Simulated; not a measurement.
# Co2Ge: course of a relaxation

All numbers below come from DFT PBEsol, scalar-relativistic, plane waves, PAW. Run with 420 eV cutoff, 12×12×8 k-mesh, Gaussian smearing of 0.10 eV, no spin polarisation.

What was changed: relaxed at 60 GPa.

Other phases may be more stable at this pressure.

Command:

```bash
dft run input.yaml --threads 1 --pin off --max-ram 2560MiB --backend cpu --events-out ev --progress --plain --runs-dir out
```

Input:

```yaml
crystal:
  lattice:
    - [3.7287940636, 0.0, 0.0]
    - [-1.8643970318, 3.2292303845, 0.0]
    - [0.0, 0.0, 4.6185147859]
  atoms:
    - { symbol: Co, position: [0.6666666667, 0.3333333333, 0.25] }
    - { symbol: Co, position: [0.0, 0.0, 0.5] }
    - { symbol: Co, position: [0.0, 0.0, 0.0] }
    - { symbol: Co, position: [0.3333333333, 0.6666666667, 0.75] }
    - { symbol: Ge, position: [0.3333333333, 0.6666666667, 0.25] }
    - { symbol: Ge, position: [0.6666666667, 0.3333333333, 0.75] }
basis:
  ecutwfc: 420
kpoints:
  mp_grid: { grid: [12, 12, 8] }
hamiltonian:
  xc: pbesol
scf:
  occupations: { method: gaussian, width: 0.1 }
output:
  forces: true
  stress: true
  eigenvalues: true
relax:
  adjacent_minimum: "off"
  f_tol: 0.008
  max_steps: 50
  cell: { stress_tol: 0.08, p_target: 60.0 }
```

F is the free energy. Steps run on the plane waves of an earlier cell, but the last one, and at times one on the way, on a freshly chosen basis, so a repeated geometry can differ a little in energy. The relaxation lowers the enthalpy F + PV at the target pressure, so F itself can rise.

Steps:

```csv
step,F − F(1) (eV),largest force component (eV/Å),V (Å³/atom),P (GPa)
1,0.0000,0.000,9.269,62.98
2,-0.0953,0.000,9.309,60.74
3,-0.1273,0.000,9.323,59.95
4,-0.1256,0.000,9.323,59.98
5,-0.1260,0.000,9.323,59.99
```

Relaxed structure:

```xyz
6
Lattice="3.7419 0.0000 0.0000 -1.8710 3.2406 0.0000 0.0000 0.0000 4.6128" Properties=species:S:1:pos:R:3 pbc="T T T"
Co    1.8710    1.0802    1.1532
Co    0.0000    0.0000    2.3064
Co    0.0000    0.0000    0.0000
Co    0.0000    2.1604    3.4596
Ge    0.0000    2.1604    1.1532
Ge    1.8710    1.0802    3.4596
```

It takes space group P6_3/mmc (No. 194, hexagonal). Conventional cell: a = 3.742 Å, b = 3.742 Å, c = 4.613 Å, α = 90.00°, β = 90.00°, γ = 120.00°. Co (site symmetry -6m2) is surrounded by 5 Ge at 2.16 to 2.31 Å and 6 Co at 2.45 Å. Co (site symmetry -3m) has 8 Co at 2.31 to 2.45 Å and 6 Ge at 2.45 Å as nearest neighbours. Ge (site symmetry -6m2) is surrounded by 11 Co at 2.16 to 2.45 Å.

The run converged. The run took 94 s on 1 thread of Arm Neoverse V1, on a shared host, peak memory 0.52 GiB.